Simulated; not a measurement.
# Ra: equation of state with PBE

The system is Ra.

```xyz
1
Lattice="-2.5740 2.5740 2.5740 2.5740 -2.5740 2.5740 2.5740 2.5740 -2.5740" Properties=species:S:1:pos:R:3 pbc="T T T"
Ra    0.0000    0.0000    0.0000
```

```
Program             : unnamed code
Task                : equation of state
Functional          : PBE
Potentials or basis : built-in PAW
Cutoff              : 540 eV
Density cutoff      : 2700 eV
k mesh              : 7 × 7 × 7
Occupations         : fermi-dirac, width 0.05 eV
Spin                : no spin polarisation
```

| Quantity | Value |
| --- | --- |
| Equilibrium volume | 71.49 Å³/atom |
| Bulk modulus | 7.6 GPa |
| Pressure derivative of the bulk modulus | 3.2 |

Energy against volume, from the lowest point:
```csv
volume (Å³/atom),energy (meV/atom)
65.487,13.30
66.852,7.68
68.216,3.67
69.580,1.15
70.945,0.00
72.309,0.12
```

All runs of the series together: 7 s on 2 threads of AMD EPYC 7R43 64-Core Processor (Zen 3), on a shared host.

 PBE usually gives volumes a little too large and moduli too small.
